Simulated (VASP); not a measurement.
# AgI (P6_3mc) in VASP: further runs

The runs below take AgI through single point, relaxation of cell and atoms, with PBEsol+D3(BJ).

All numbers are computed with VASP 6.6.1; they aren't measurements. Logs are shortened: lines on timing, memory, paths and dates and some standing lists are left out, and cuts for length are marked.

## 1. The cell of the first run

Symmetry: P6_3mc, No. 186, hexagonal system. The conventional cell has a = 4.487 Å, b = 4.487 Å, c = 7.365 Å, α = 90.00°, β = 90.00°, γ = 120.00°. Ag (site symmetry 3m) has 4 I at 2.75 Å within 3.6 Å. Within 3.6 Å of I (site symmetry 3m) lie 4 Ag at 2.75 Å.

## 2. Single point, PBEsol+D3(BJ)

INCAR reads:

```
SYSTEM = AgI
PREC = Accurate
ENCUT = 520
EDIFF = 1E-7
ISMEAR = 0
SIGMA = 0.02
LREAL = .False.
LASPH = .True.
NELM = 80
ALGO = Normal
ISIF = 2
LWAVE = .False.
LCHARG = .False.
GGA = PS
IVDW = 12
NBANDS = 26
```

KPOINTS reads:

```
regular mesh
0
Gamma
  6 6 4
  0 0 0
```

POSCAR reads:

```
AgI
1.0
    4.4874169720      0.0000000000      0.0000000000
   -2.2437084860      3.8862170951      0.0000000000
    0.0000000000      0.0000000000      7.3650740722
Ag I
2 2
Direct
    0.3333333333      0.6666666667      0.0057208138
    0.6666666667      0.3333333333      0.5057208138
    0.3333333333      0.6666666667      0.3792791862
    0.6666666667      0.3333333333      0.8792791862
```

Potentials or basis: VASP PAW PBE potentials, release 64 (Ag, I).

Launch:

```
> cat potpaw_PBE.64/Ag/POTCAR potpaw_PBE.64/I/POTCAR > POTCAR
> mpirun -np 1 vasp_std > vasp.out
```

OUTCAR:

```text
SYSTEM = AgI
   PREC = Accurate
   ENCUT = 520
   EDIFF = 1E-7
   ISMEAR = 0
   LREAL = .False.
   LASPH = .True.
   NELM = 80
   ISIF = 2
   GGA = PS
   IVDW = 12
 IVDW          = 12

 ion  position               nearest neighbor table
   1  0.333  0.667  0.006-   3 2.75   4 2.75   4 2.75   4 2.75
   2  0.667  0.333  0.506-   4 2.75   3 2.75   3 2.75   3 2.75
   3  0.333  0.667  0.379-   1 2.75   2 2.75   2 2.75   2 2.75
   4  0.667  0.333  0.879-   2 2.75   1 2.75   1 2.75   1 2.75

  LATTYP: Found a hexagonal cell.
 ALAT       =     4.4874169720
 C/A-ratio  =     1.6412725000

  Lattice vectors:

 A1 = (   4.4874169720,   0.0000000000,   0.0000000000)
 A2 = (  -2.2437084860,   3.8862170951,   0.0000000000)
 A3 = (   0.0000000000,   0.0000000000,   7.3650740722)

Analysis of symmetry for initial positions (statically):
=====================================================================
 Subroutine PRICEL returns:
 Original cell was already a primitive cell.

 Routine SETGRP: Setting up the symmetry group for a
 hexagonal supercell.

 Subroutine GETGRP returns: Found 12 space group operations
 (whereof  6 operations were pure point group operations)
 out of a pool of 24 trial point group operations.

The static configuration has the point symmetry C_3v.
 The point group associated with its full space group is C_6v.

Analysis of symmetry for dynamics (positions and initial velocities):
=====================================================================
 Subroutine PRICEL returns:
 Original cell was already a primitive cell.

 Routine SETGRP: Setting up the symmetry group for a
 hexagonal supercell.

 Subroutine GETGRP returns: Found 12 space group operations
 (whereof  6 operations were pure point group operations)
 out of a pool of 24 trial point group operations.

The dynamic configuration has the point symmetry C_3v.
 The point group associated with its full space group is C_6v.

 Subroutine INISYM returns: Found 12 space group operations
 (whereof  6 operations are pure point group operations),
 and found     1 'primitive' translations

----------------------------------------------------------------------------------------

                                     Primitive cell

  volume of cell :     128.4401

  direct lattice vectors                    reciprocal lattice vectors
     4.487416972  0.000000000  0.000000000     0.222845349  0.128659822  0.000000000
    -2.243708486  3.886217095  0.000000000     0.000000000  0.257319644  0.000000000
     0.000000000  0.000000000  7.365074072     0.000000000  0.000000000  0.135775960

  length of vectors
     4.487416972  4.487416972  7.365074072     0.257319644  0.257319644  0.135775960

  position of ions in fractional coordinates (direct lattice)
     0.333333333  0.666666667  0.005720814
     0.666666667  0.333333333  0.505720814
     0.333333333  0.666666667  0.379279186
     0.666666667  0.333333333  0.879279186

  ion indices of the primitive-cell ions
   primitive index   ion index
                 1           1
                 2           2
                 3           3
                 4           4

----------------------------------------------------------------------------------------

 KPOINTS: regular mesh

Automatic generation of k-mesh.
 Grid dimensions read from file:
 generate k-points for:    6    6    4

 Generating k-lattice:

  Cartesian coordinates                     Fractional coordinates (reciprocal lattice)
     0.037140891  0.021443304  0.000000000     0.166666667  0.000000000  0.000000000
     0.000000000  0.042886607  0.000000000     0.000000000  0.166666667  0.000000000
     0.000000000  0.000000000  0.033943990     0.000000000  0.000000000  0.250000000

  Length of vectors
     0.042886607  0.042886607  0.033943990

  Shift w.r.t. Gamma in fractional coordinates (k-lattice)
     0.000000000  0.000000000  0.000000000

 Subroutine IBZKPT returns following result:
 ===========================================

 Found     21 irreducible k-points:

 Following reciprocal coordinates:
            Coordinates               Weight
  0.000000  0.000000  0.000000      1.000000
  0.166667  0.000000  0.000000      6.000000
  0.333333  0.000000  0.000000      6.000000
  0.500000  0.000000  0.000000      3.000000
  0.166667  0.166667  0.000000      6.000000
  0.333333  0.166667  0.000000     12.000000
[... 13 lines left out ...]
  0.333333  0.166667  0.500000     12.000000
  0.333333  0.333333  0.500000      2.000000
   k-points           NKPTS =     21   k-points in BZ     NKDIM =     21   number of bands    NBANDS=     26
   number of dos      NEDOS =    301   number of ions     NIONS =      4
   total plane-waves  NPLWV =  72576
   dimension x,y,z NGX =    36 NGY =   36 NGZ =   56
   dimension x,y,z NGXF=    72 NGYF=   72 NGZF=  112
   ions per type =               2   2
   NGX,Y,Z   is equivalent  to a cutoff of  13.34, 13.34, 12.64 a.u.
   NGXF,Y,Z  is equivalent  to a cutoff of  26.67, 26.67, 25.28 a.u.
 SYSTEM =  AgI
   PREC   = accura    normal or accurate (medium, high low for compatibility)
   ISTART =      0    job   : 0-new  1-cont  2-samecut
   ICHARG =      2    charge: 1-file 2-atom 10-const
   ISPIN  =      1    spin polarized calculation?
   LNONCOLLINEAR =      F non collinear calculations
   LSORBIT =      F    spin-orbit coupling
   LASPH  =      T    aspherical Exc in radial PAW
   ENCUT  =  520.0 eV  38.22 Ry    6.18 a.u.   8.34  8.34 13.69*2*pi/ulx,y,z
   NELM   =     80;   NELMIN=  2; NELMDL= -5     # of ELM steps
   EDIFF  = 0.1E-06   stopping-criterion for ELM
   LREAL  =      F    real-space projection
   EDIFFG = 0.1E-05   stopping-criterion for IOM
   NSW    =      0    number of steps for IOM
   IBRION =     -1    ionic relax: 0-MD 1-quasi-New 2-CG
   NFREE  =      0    steps in history (QN), initial steepest desc. (CG)
   ISIF   =      2    stress and relaxation
   ISYM   =      2    0-nonsym 1-usesym 2-fastsym
   POTIM  = 0.5000    time-step for ionic-motion
   TEBEG  =    0.0;   TEEND  =   0.0 temperature during run
   PSTRESS=    0.0 pullay stress
   NELECT =      36.0000    total number of electrons
   NUPDOWN=      -1.0000    fix difference up-down
   EMIN   =  10.00;   EMAX   =-10.00  energy-range for DOS
   EFERMI =   0.00;   METHOD = LEGACY
   ISMEAR =     0;   SIGMA  =   0.02  broadening in eV -4-tet -1-fermi 0-gaus
   EFERMI_NEDOS =   21; number of points for ismear=-14 and -15
   IALGO  =     38    algorithm
   IMIX   =      4    mixing-type and parameters
     AMIX     =   0.40;   BMIX     =  1.00
     AMIX_MAG =   1.60;   BMIX_MAG =  1.00
  volume/ion in A,a.u.               =      32.11       216.69
  Fermi-wavevector in a.u.,A,eV,Ry     =   1.071377  2.024608 15.617416  1.147848
  Thomas-Fermi vector in A             =   2.207115
   LORBIT       =      0    0 simple, 1 ext, 2 COOP (PROOUT), +10 PAW based schemes
   GGA     = PS    functional components
   LHFCALC =     F    Hartree Fock is set to
   AEXX    =    0.0000 exact exchange contribution
   IVDW    =    12    specifies the selected vdW correction
   LEPSILON=     F    determine dielectric tensor
   LRPA    =     F    only Hartree local field effects (RPA)
 non-spin polarized calculation
 Gauss-broadening in eV      SIGMA  =   0.02
  energy-cutoff  :      520.00
  volume of cell :      128.44
 maximum number of plane-waves:      3489
 NGX is ok and might be reduce to    36
   NGX = 17   NGY = 17   NGZ = 27

 number of electron      35.9999994 magnetization

 Free energy of the ion-electron system (eV)
  ---------------------------------------------------
  ext. energy  EPLUGINS =         0.00000000
  ---------------------------------------------------
  free energy    TOTEN  =       -10.88030513 eV

  energy without entropy =      -10.88030513  energy(sigma->0) =      -10.88030513

 E-fermi :   3.8683     XC(G=0):  -8.9344

 val. band max:        3.7543846975   @ k =   0.0000   0.0000   0.0000
 cond. band min:       4.9858577206   @ k =   0.0000   0.0000   0.0000
 fundamental gap:      1.2314730231
 Fermi energy:         3.8682842650

 k-point     1 :       0.0000    0.0000    0.0000
  band No.  band energies     occupation
      1      -9.4746      2.00000
      2      -9.1231      2.00000
      3      -0.8882      2.00000
      4      -0.8867      2.00000
      5      -0.8673      2.00000
      6      -0.8673      2.00000
[... 18 lines left out ...]
     25      10.2862      0.00000
     26      11.1116      0.00000

 k-point     2 :       0.1667    0.0000    0.0000
  band No.  band energies     occupation
      1      -9.3992      2.00000
      2      -9.0857      2.00000
      3      -0.9428      2.00000
      4      -0.8425      2.00000
      5      -0.8204      2.00000
      6      -0.7610      2.00000
[... 18 lines left out ...]
     25      10.6153      0.00000
     26      10.8698      0.00000

 k-point     3 :       0.3333    0.0000    0.0000
  band No.  band energies     occupation
      1      -9.2297      2.00000
      2      -9.0210      2.00000
      3      -1.0409      2.00000
      4      -0.8590      2.00000
      5      -0.7359      2.00000
      6      -0.6234      2.00000
[... 18 lines left out ...]
     25      10.9955      0.00000
     26      11.6068      0.00000

 k-point     4 :       0.5000    0.0000    0.0000
  band No.  band energies     occupation
      1      -9.1232      2.00000
      2      -9.0059      2.00000
      3      -1.0246      2.00000
      4      -0.9344      2.00000
      5      -0.7003      2.00000
      6      -0.5321      2.00000
[... 18 lines left out ...]
     25      11.2545      0.00000
     26      12.9206      0.00000

 k-point     5 :       0.1667    0.1667    0.0000
  band No.  band energies     occupation
      1      -9.2757      2.00000
      2      -9.0349      2.00000
      3      -0.9598      2.00000
      4      -0.8546      2.00000
      5      -0.7698      2.00000
      6      -0.6876      2.00000
[... 18 lines left out ...]
     25      11.1418      0.00000
     26      11.2036      0.00000

 k-point     6 :       0.3333    0.1667    0.0000
  band No.  band energies     occupation
      1      -9.1254      2.00000
      2      -9.0049      2.00000
      3      -0.9484      2.00000
      4      -0.8094      2.00000
      5      -0.7180      2.00000
      6      -0.5543      2.00000
[... 340 lines left out ...]
 k-point    18 :       0.5000    0.0000    0.5000
  band No.  band energies     occupation
      1      -9.0621      2.00000
      2      -9.0621      2.00000
      3      -1.1522      2.00000
      4      -1.1522      2.00000
      5      -0.5526      2.00000
      6      -0.5526      2.00000
[... 18 lines left out ...]
     25      11.1258      0.00000
     26      11.1258      0.00000

 k-point    19 :       0.1667    0.1667    0.5000
  band No.  band energies     occupation
      1      -9.1559      2.00000
      2      -9.1559      2.00000
      3      -1.0688      2.00000
      4      -1.0688      2.00000
      5      -0.7184      2.00000
      6      -0.7184      2.00000
[... 18 lines left out ...]
     25      10.7137      0.00000
     26      10.7137      0.00000

 k-point    20 :       0.3333    0.1667    0.5000
  band No.  band energies     occupation
      1      -9.0628      2.00000
      2      -9.0628      2.00000
      3      -1.0625      2.00000
      4      -1.0625      2.00000
      5      -0.6490      2.00000
      6      -0.6490      2.00000
[... 18 lines left out ...]
     25      11.1937      0.00000
     26      11.1937      0.00000

 k-point    21 :       0.3333    0.3333    0.5000
  band No.  band energies     occupation
      1      -9.0316      2.00000
      2      -9.0316      2.00000
      3      -0.9326      2.00000
      4      -0.9326      2.00000
      5      -0.7241      2.00000
      6      -0.7241      2.00000
[... 18 lines left out ...]
     25      11.8158      0.00000
     26      11.8158      0.00000

------------------------ aborting loop because EDIFF is reached ----------------------------------------

 Edisp (eV)   -1.33322

 E8    (eV) :    -0.8901

  FORCE on cell =-STRESS in cart. coord.  units (eV):
  Direction    XX          YY          ZZ          XY          YZ          ZX
  --------------------------------------------------------------------------------------
  -------------------------------------------------------------------------------------
  Total      -0.04688    -0.04688    -0.04024     0.00000     0.00000     0.00000
  in kB      -0.58477    -0.58477    -0.50192     0.00000     0.00000     0.00000
  external pressure =       -0.56 kB  Pullay stress =        0.00 kB

 VOLUME and BASIS-vectors are now :
 -----------------------------------------------------------------------------
  energy-cutoff  :      520.00
  volume of cell :      128.44
      direct lattice vectors                 reciprocal lattice vectors
     4.487416972  0.000000000  0.000000000     0.222845349  0.128659822  0.000000000
    -2.243708486  3.886217095  0.000000000     0.000000000  0.257319644  0.000000000
     0.000000000  0.000000000  7.365074072     0.000000000  0.000000000  0.135775960

 POSITION                                       TOTAL-FORCE (eV/Angst)
 -----------------------------------------------------------------------------------
     -0.00000      2.59081      0.04213         0.000000     -0.000000      0.000169
      2.24371      1.29541      3.72467        -0.000000      0.000000      0.000169
     -0.00000      2.59081      2.79342         0.000000     -0.000000     -0.000169
      2.24371      1.29541      6.47596        -0.000000     -0.000000     -0.000169
 -----------------------------------------------------------------------------------
    total drift:                               -0.000000      0.000000      0.001562

  FREE ENERGIE OF THE ION-ELECTRON SYSTEM (eV)
  ---------------------------------------------------
  free  energy   TOTEN  =       -12.2135270951 eV

  energy  without entropy=      -12.2135270951  energy(sigma->0) =      -12.21352710
```

Wall time 36 s (1 thread of Intel Xeon 6975P-C (Granite Rapids), shared host); peak memory 0.28 GiB.

What came out:

| Quantity | Value |
| --- | --- |
| Free energy | -12.2135 eV |
| Pressure | -0.1 GPa |
| Band gap on the k mesh | 1.23 eV |
| Dispersion energy per atom | -0.333 eV |

Caveat: the PAW data sets were made with another functional, which shifts forces and pressure a little; spin-orbit coupling is left out, which moves the levels of the heavy elements.

## 3. Relaxation of cell and atoms, PBEsol+D3(BJ)

This run uses another cell than the first one, of 34.03 Å³/atom.

INCAR reads:

```
SYSTEM = AgI
PREC = Accurate
ENCUT = 600
EDIFF = 1E-6
ISMEAR = 0
SIGMA = 0.02
LREAL = .FALSE.
LASPH = .TRUE.
NELM = 100
ALGO = Normal
ISIF = 3
LWAVE = .FALSE.
LCHARG = .FALSE.
GGA = PS
IVDW = 12
IBRION = 2
NSW = 80
EDIFFG = -0.005
```

KPOINTS reads:

```
regular mesh
0
G
  6 6 4
  0 0 0
```

POSCAR reads:

```
AgI
1.0
    4.5800000000      0.0000000000      0.0000000000
   -2.2900000000      3.9663963493      0.0000000000
    0.0000000000      0.0000000000      7.4940000000
Ag I
2 2
Direct
    0.3333333333      0.6666666667      0.0000000000
    0.6666666667      0.3333333333      0.5000000000
    0.3333333333      0.6666666667      0.3850000000
    0.6666666667      0.3333333333      0.8850000000
```

Potentials or basis: VASP PAW PBE potentials, release 64 (Ag, I).

Launch:

```
> cat potpaw_PBE.64/Ag/POTCAR potpaw_PBE.64/I/POTCAR > POTCAR
> mpirun -np 1 vasp_std > vasp.out
```

Wall time 5.7 min (1 thread of Intel Xeon 6975P-C (Granite Rapids), shared host); peak memory 0.36 GiB.

It converged, with:

| Item | Value |
| --- | --- |
| Free energy | -12.2150 eV |
| Relaxed volume | 32.07 Å³/atom |
| Relaxed cell | a = 4.482 Å, b = 4.482 Å, c = 7.374 Å, α = 90.00°, β = 90.00°, γ = 120.00° |
| Space group after relaxing (to 0.1 Å) | P6_3mc (No. 186) |
| Energy gained by relaxing | 16.2 meV/atom |
| Ionic steps | 16 |
| Pressure after relaxing | 0.0 GPa |
| Band gap on the k mesh | 1.23 eV |
| Dispersion energy per atom | -0.334 eV |

Step by step:
| step | energy change (eV) | largest force (eV/Å) | pressure (GPa) | volume (Å³) |
| --- | --- | --- | --- | --- |
| 1 | 0.0000 | 0.1438 | -1.95 | 136.14 |
| 2 | -0.0592 | 0.1110 | 0.06 | 128.14 |
| 3 | -0.0592 | 0.1085 | 0.16 | 127.86 |
| 4 | -0.0621 | 0.0363 | 0.09 | 128.04 |
| 5 | -0.0621 | 0.0253 | 0.07 | 128.07 |
| 6 | -0.0625 | 0.0260 | 0.02 | 128.34 |
| 7 | -0.0625 | 0.0272 | -0.27 | 129.18 |
| 8 | -0.0627 | 0.0268 | -0.20 | 128.82 |
| 9 | -0.0626 | 0.0263 | -0.12 | 128.62 |
| 10 | -0.0629 | 0.0270 | -0.08 | 128.57 |
| 11 | -0.0635 | 0.0285 | -0.04 | 128.43 |
| 12 | -0.0642 | 0.0314 | 0.05 | 128.14 |
| 13 | -0.0638 | 0.0371 | 0.23 | 127.56 |
| 14 | -0.0643 | 0.0331 | 0.11 | 127.95 |
| 15 | -0.0646 | 0.0252 | 0.08 | 128.03 |
| 16 | -0.0648 | 0.0006 | 0.00 | 128.26 |

Final structure:
```yaml
crystal:
  lattice:
    - [4.48164, 0.00000, 0.00000]
    - [-2.24082, 3.88121, 0.00000]
    - [0.00000, 0.00000, 7.37392]
  atoms:
    - { symbol: Ag, position: [0.33333, 0.66667, 0.00608] }
    - { symbol: Ag, position: [0.66667, 0.33333, 0.50608] }
    - { symbol: I, position: [0.33333, 0.66667, 0.37892] }
    - { symbol: I, position: [0.66667, 0.33333, 0.87892] }
```

Levels at points of the mesh, in eV from the valence-band top:
```csv
k point,band 15,band 16,band 17,band 18,band 19,band 20,band 21,band 22
"(0.00, 0.00, 0.00)",-0.82,-0.08,0.00,0.00,1.23,2.52,5.57,5.57
"(0.50, 0.00, 0.00)",-2.50,-2.03,-1.23,-0.81,3.25,3.42,4.58,5.88
"(0.00, 0.00, 0.50)",-0.43,-0.43,-0.43,-0.43,2.58,2.58,5.51,5.51
"(0.50, 0.00, 0.50)",-1.43,-1.43,-1.42,-1.42,3.06,3.06,4.69,4.69
```

Caveat: the PAW data sets were made with another functional, which shifts forces and pressure a little; spin-orbit coupling is left out, which moves the levels of the heavy elements.
